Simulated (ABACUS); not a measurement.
# BaO (Fm-3m) in ABACUS: reference runs

Aim: a first look at BaO with PBEsol, on the cell as given.

Everything below comes from runs of ABACUS 3.10.1. Logs are shortened: lines on timing, memory, paths and dates and some standing lists are left out, and cuts for length are marked.

## Step 1: The structure

It takes space group Fm-3m (No. 225, cubic). Conventional cell: a = 5.500 Å, b = 5.500 Å, c = 5.500 Å, α = 90.00°, β = 90.00°, γ = 90.00°. Ba (site symmetry m-3m) is surrounded by 6 O at 2.75 Å. O (site symmetry m-3m) has 6 Ba at 2.75 Å as nearest neighbours.

## Step 2: Single point, PBEsol

The input, INPUT:

```
INPUT_PARAMETERS
suffix              BaO
calculation         scf
basis_type          pw
pseudo_dir          ./
symmetry            1
dft_functional      pbesol
ecutwfc             84
pseudo_rcut         7
nspin               1
nbands              12
ks_solver           dav
smearing_method     fd
smearing_sigma      0.00367493
scf_thr             1e-08
scf_nmax            100
mixing_type         broyden
mixing_beta         0.7
cal_force           1
cal_stress          1
kpar                4
```

The input, STRU:

```
ATOMIC_SPECIES
Ba 137.3270 Ba.upf
O 15.9990 O.upf

LATTICE_CONSTANT
1.8897261246

LATTICE_VECTORS
0.0000000000 2.7500000000 2.7500000000
2.7500000000 0.0000000000 2.7500000000
2.7500000000 2.7500000000 0.0000000000

ATOMIC_POSITIONS
Direct

Ba
0.0
1
0.0000000000 0.0000000000 0.0000000000 1 1 1

O
0.0
1
0.5000000000 0.5000000000 0.5000000000 1 1 1
```

The input, KPT:

```
K_POINTS
0
Gamma
8 8 8 0 0 0
```

Potentials or basis: PseudoDojo NC SR 0.4.1 PBEsol standard, plane waves.

On the command line:

```bash
$ OMP_NUM_THREADS=1 mpirun -np 4 abacus > log
```

running log:

```text
ABACUS v3.10.1

               Atomic-orbital Based Ab-initio Computation at UStc

 ------------------------------------------------------------------------------------

 READING GENERAL INFORMATION
                           global_out_dir = OUT.BaO/
                           global_in_card = INPUT
                               pseudo_dir = ./
                              orbital_dir =
                                    DSIZE = 4
                                    GSIZE = 1

 READING UNITCELL INFORMATION
                                    ntype = 2
                  lattice constant (Bohr) = 1.88973
              lattice constant (Angstrom) = 1

 READING ATOM TYPE 1
                               atom label = Ba
                      L=0, number of zeta = 1
                      L=1, number of zeta = 1
                      L=2, number of zeta = 1
             number of atom for this type = 1

 READING ATOM TYPE 2
                               atom label = O
                      L=0, number of zeta = 1
                      L=1, number of zeta = 1
                      L=2, number of zeta = 1
             number of atom for this type = 1

                        TOTAL ATOM NUMBER = 2
DIRECT COORDINATES
    atom                   x                   y                   z     mag                  vx                  vy                  vz
taud_Ba1            0.0000000000        0.0000000000        0.0000000000  0.0000        0.0000000000        0.0000000000        0.0000000000
taud_O1            0.5000000000        0.5000000000        0.5000000000  0.0000        0.0000000000        0.0000000000        0.0000000000

                          Volume (Bohr^3) = 280.689
                             Volume (A^3) = 41.5937

 Lattice vectors: (Cartesian coordinate: in unit of a_0)
                   +0               +2.75               +2.75
                +2.75                  +0               +2.75
                +2.75               +2.75                  +0
 Reciprocal vectors: (Cartesian coordinate: in unit of 2 pi/a_0)
            -0.181818           +0.181818           +0.181818
            +0.181818           -0.181818           +0.181818
            +0.181818           +0.181818           -0.181818
 The esolver type has been set to : ksdft_pw

                PAO radial cut off (Bohr) = 7

 Read in pseudopotential file is Ba.upf
                     pseudopotential type = NC
          exchange-correlation functional = PBESOL
                 nonlocal core correction = 1
                        valence electrons = 10
                                     lmax = 2
                           number of zeta = 3
                     number of projectors = 6
                           L of projector = 0
[... 5 lines left out ...]
                PAO radial cut off (Bohr) = 7

 Read in pseudopotential file is O.upf
                     pseudopotential type = NC
          exchange-correlation functional = PBESOL
                 nonlocal core correction = 1
                        valence electrons = 6
                                     lmax = 2
                           number of zeta = 2
                     number of projectors = 5
                           L of projector = 0
                           L of projector = 0
                           L of projector = 1
                           L of projector = 1
                           L of projector = 2
     initial pseudo atomic orbital number = 9

 SETUP THE ELECTRONS NUMBER
            electron number of element Ba = 10
      total electron number of element Ba = 10
             electron number of element O = 6
       total electron number of element O = 6
            AUTOSET number of electrons:  = 16
                           occupied bands = 8
                                   NBANDS = 12
                                   NLOCAL = 18

%%%%%%%%%%%%%%%%%%%%%%%%%%%%%%%%%%%%%%%%%%%%%%%%%%%%%%%%%%%%%%%%%%%%%%%%%%%%%%%%%%%%%%%%%%%%%%%%%%%%%%%%%%
 Warning: the number of valence electrons in pseudopotential > 2 for Ba: [Xe] 6s2
 Pseudopotentials with additional electrons can yield (more) accurate outcomes, but may be less efficient.
 If you're confident that your chosen pseudopotential is appropriate, you can safely ignore this warning.
%%%%%%%%%%%%%%%%%%%%%%%%%%%%%%%%%%%%%%%%%%%%%%%%%%%%%%%%%%%%%%%%%%%%%%%%%%%%%%%%%%%%%%%%%%%%%%%%%%%%%%%%%%

 SETUP THE PLANE WAVE BASIS
 energy cutoff for charge/potential (unit:Ry) = 336
            fft grid for charge/potential = [ 45, 45, 45 ]
                        fft grid division = [ 1, 1, 1 ]
        big fft grid for charge/potential = [ 45, 45, 45 ]
                                     nbxx = 91125
                                     nrxx = 91125

 SETUP PLANE WAVES FOR CHARGE/POTENTIAL
                    number of plane waves = 29123
                         number of sticks = 1261

 PARALLEL PW FOR CHARGE/POTENTIAL
     PROC   COLUMNS(POT)             PW
        1           1261          29123
 --------------- sum -------------------
[... 53 lines left out ...]
                     BRAVAIS LATTICE NAME = 02. Cubic I (body-centered)
                                    ibrav = 2
                       right hand lattice = 1
                        ROTATION MATRICES = 48
                               nkstot_ibz = 29
K-POINTS REDUCTION ACCORDING TO SYMMETRY
     IBZ    DIRECT_X    DIRECT_Y    DIRECT_Z  WEIGHT  ibz2bz
       1  0.00000000  0.00000000  0.00000000  0.0020       0
       2  0.12500000  0.12500000  0.12500000  0.0156       1
       3  0.25000000  0.25000000  0.25000000  0.0156       2
       4  0.37500000  0.37500000  0.37500000  0.0156       3
       5  0.50000000  0.50000000  0.50000000  0.0078       4
       6  0.12500000  0.12500000  0.00000000  0.0117       9
[... 21 lines left out ...]
      28 -0.12500000  0.50000000  0.37500000  0.0234     101
      29  0.50000000  0.25000000 -0.25000000  0.0117     166

                               nkstot now = 29
[... K-POINTS DIRECT COORDINATES: 29 rows ...]

           k-point number in this process = 8
       minimum distributed K point number = 7
[... stars of the k points ...]

[... K-POINTS CARTESIAN COORDINATES: 8 rows ...]

[... K-POINTS DIRECT COORDINATES: 8 rows ...]

 SETUP PLANE WAVES FOR WAVE FUNCTIONS
     energy cutoff for wavefunc (unit:Ry) = 84
              fft grid for wave functions = [ 45, 45, 45 ]
                    number of plane waves = 4285
                         number of sticks = 349

 PARALLEL PW FOR WAVE FUNCTIONS
     PROC   COLUMNS(POT)             PW
        1            349           4285
 --------------- sum -------------------
        1            349           4285

 SETUP NONLOCAL PSEUDOPOTENTIALS IN PLANE WAVE BASIS
 Ba non-local projectors:
 projector 1 L=0
 projector 2 L=0
 projector 3 L=1
 projector 4 L=1
 projector 5 L=2
 projector 6 L=2
 O non-local projectors:
 projector 1 L=0
 projector 2 L=0
 projector 3 L=1
 projector 4 L=1
 projector 5 L=2
      TOTAL NUMBER OF NONLOCAL PROJECTORS = 31

 Init Non-Local PseudoPotential table :
 Init Non-Local-Pseudopotential done.

                                     npwx = 3695

 Make real space PAO into reciprocal space.
       max mesh points in Pseudopotential = 701
     dq(describe PAO in reciprocal space) = 0.01
                                    max q = 1104

 number of pseudo atomic orbitals for Ba is 3
WARNING: norm of atomic wavefunction # 2 of atomic type Ba is 0.999994, renormalized
WARNING: norm of atomic wavefunction # 3 of atomic type Ba is 0.950193, renormalized

 number of pseudo atomic orbitals for O is 2
WARNING: norm of atomic wavefunction # 2 of atomic type O is 0.999978, renormalized

 -------------------------------------------
 SELF-CONSISTENT
 -------------------------------------------
                                 init_chg = atomic

 PW ALGORITHM --------------- ION=   1  ELEC=   1--------------------------------

 Density error is 0.741102791323
                          Error Threshold = 0.01
----------------------------------------------------------
     Energy           Rydberg                 eV
----------------------------------------------------------
 E_KohnSham     -89.0288445605       -1211.2995723787
 E_Harris       -85.6100228279       -1164.7841163694
 E_Fermi        0.5880331287         8.0006011627
----------------------------------------------------------
[... 87 lines left out ...]
 Density error is 7.20441426303e-10
                          Error Threshold = 6.58810276029e-11
----------------------------------------------------------
     Energy           Rydberg                 eV
----------------------------------------------------------
 E_KohnSham     -89.3684777912       -1215.9205195463
 E_KS(sigma->0) -89.3684777912       -1215.9205195461
 E_Harris       -89.3684975290       -1215.9207880931
 E_band         -0.8528486829        -11.6036016198
 E_one_elec     -9.3161278949        -126.7524226676
 E_Hartree      14.1623491332        192.6886452766
 E_xc           -21.6395658643       -294.4213980011
 E_Ewald        -72.5751331651       -987.4353441538
 E_entropy(-TS) -0.0000000000        -0.0000000004
 E_descf        0.0000000000         0.0000000000
 E_exx          0.0000000000         0.0000000000
 E_Fermi        0.7150861578         9.7292463074
----------------------------------------------------------

 charge density convergence is achieved
 final etot is -1215.9205195 eV
 EFERMI = 9.7292463074 eV

 STATE ENERGY(eV) AND OCCUPATIONS    NSPIN == 1
 1/8 kpoint (Cartesian) = 0.0000 0.0000 0.0000 (3695 pws)
       1       -17.0463     0.00390625
       2       -6.15382     0.00390625
       3       -1.47992     0.00390625
       4       -1.47992     0.00390625
       5       -1.47992     0.00390625
       6        8.34588     0.00390625
       7        8.34588     0.00390625
       8        8.34588     0.00390625
       9        12.2742    3.06675e-25
      10        13.4483    1.94268e-35
      11        13.4483    1.94268e-35
      12        13.4483    1.94268e-35
[... 57 lines left out ...]
 6/8 kpoint (Cartesian) = 0.0000 0.0000 0.045455 (3651 pws)
       1       -16.9936      0.0234375
       2       -6.29068      0.0234375
       3       -1.57843      0.0234375
       4       -1.57843      0.0234375
       5       -1.43907      0.0234375
       6        7.65336      0.0234375
       7        8.32881      0.0234375
       8        8.32881      0.0234375
       9        12.7407    1.63229e-28
      10        12.9704    1.65148e-30
      11        14.0941    2.86488e-40
      12        14.0941    2.86488e-40

[... levels at 2 further k points ...]

------------------------------------------------------------------------------------------
 TOTAL-FORCE (eV/Angstrom)
------------------------------------------------------------------------------------------
                       Ba1         0.0000000000         0.0000000000         0.0000000000
                        O1         0.0000000000         0.0000000000         0.0000000000
------------------------------------------------------------------------------------------

----------------------------------------------------------------
 TOTAL-STRESS (KBAR)
----------------------------------------------------------------
         3.3577628246         0.0000000000        -0.0000000000
         0.0000000000         3.3577628246        -0.0000000000
         0.0000000000        -0.0000000000         3.3577628246
----------------------------------------------------------------
 TOTAL-PRESSURE: 3.357763 KBAR

 --------------------------------------------
 !FINAL_ETOT_IS -1215.9205195463148357 eV
 --------------------------------------------
```

Wall time 8.2 s (4 MPI ranks of Intel Xeon Platinum 8559C (Emerald Rapids), shared host); peak memory 0.36 GiB.

Results:

```
Free energy            : -1215.9205 eV
Pressure               : 0.3 GPa
Band gap on the k mesh : 1.83 eV, direct
```

Levels at points of the mesh, in eV from the valence-band top:
```tsv
k point	band 5	band 6	band 7	band 8	band 9	band 10	band 11
(0.00, 0.00, 0.00)	-10.27	-0.45	-0.45	-0.45	3.48	4.65	4.65
(0.50, 0.50, 0.50)	-10.40	-2.12	-1.59	-1.59	4.89	7.23	7.23
(0.50, 0.50, 0.00)	-10.91	-0.22	-0.22	0.00	1.83	6.04	9.03
```

Caveat: this release of the barium file is off; spin-orbit coupling is left out, which moves the levels of the heavy elements. A k mesh can miss the band edges.
